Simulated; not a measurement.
The system is YSF.

```
CELL_PARAMETERS angstrom
3.77299 0.00000 0.00000
0.00000 3.77299 0.00000
0.00000 0.00000 6.82667
ATOMIC_POSITIONS crystal
Y 0.50000 0.00000 0.77277
Y 0.00000 0.50000 0.22723
S 0.50000 0.00000 0.35443
S 0.00000 0.50000 0.64557
F 0.50000 0.50000 0.00000
F 0.00000 0.00000 0.00000
```

The cell comes from a database or a generator and needn't be the stable form of this composition.

```yaml
Program: an electronic-structure code
Task: single point
Functional: PBE
Potentials_or_basis: built-in PAW
Cutoff: "420 eV (not typed: the program's choice for these potentials)"
k_mesh: 7 × 7 × 4
Occupations: fermi-dirac, width 0.05 eV
Spin: no spin polarisation
```

On this cell: pressure 1.6 GPa; largest force 0.135 eV/Å; band gap on the k mesh 1.34 eV, direct.

The same run follows on a disturbed copy (atoms moved at random, drawn with an rms of 0.05 Å):

```
Y S F
1.0
     3.77299    0.00000    0.00000
     0.00000    3.77299    0.00000
     0.00000    0.00000    6.82667
Y S F
2 2 2
Direct
  0.50409 0.02340 0.77749
  0.99755 0.51466 0.22889
  0.50296 0.99680 0.35835
  0.99223 0.50023 0.64965
  0.50782 0.48785 0.99096
  0.01514 0.01309 0.99659
```

What does the disturbed cell give?

The energy moves by +17.7 meV/atom; pressure 2.3 GPa; largest force 0.876 eV/Å; band gap on the k mesh 1.36 eV, direct.

Forces in eV/Å, atoms in the order of the input:
```
Y   -0.100 -0.628 -0.525
Y    0.133 -0.308  0.166
S   -0.102  0.251 -0.175
S    0.279  0.341 -0.484
F   -0.001  0.595  0.643
F   -0.208 -0.252  0.375
```

Stress tensor (GPa, compression positive):
```
 2.28  0.15 -0.10
 0.15  2.12 -0.08
-0.10 -0.08  2.43
```

Caveats: odd divisions of the mesh miss points on the zone boundary, where band edges often lie, so the gap on the mesh can be too wide.

A k mesh can miss the band edges.

Of two timed runs behind this (PBE single point; inputs of 6 atoms), the shorter needed 3 s of wall time and the longer 11 s, on 2 threads of Arm Neoverse V2. Launch command: `dft run input.yaml --threads 2 --pin off --max-ram 5120MiB --backend cpu --events-out ev --progress --plain --runs-dir out`. The hosts were shared with other jobs. The program was a development build.
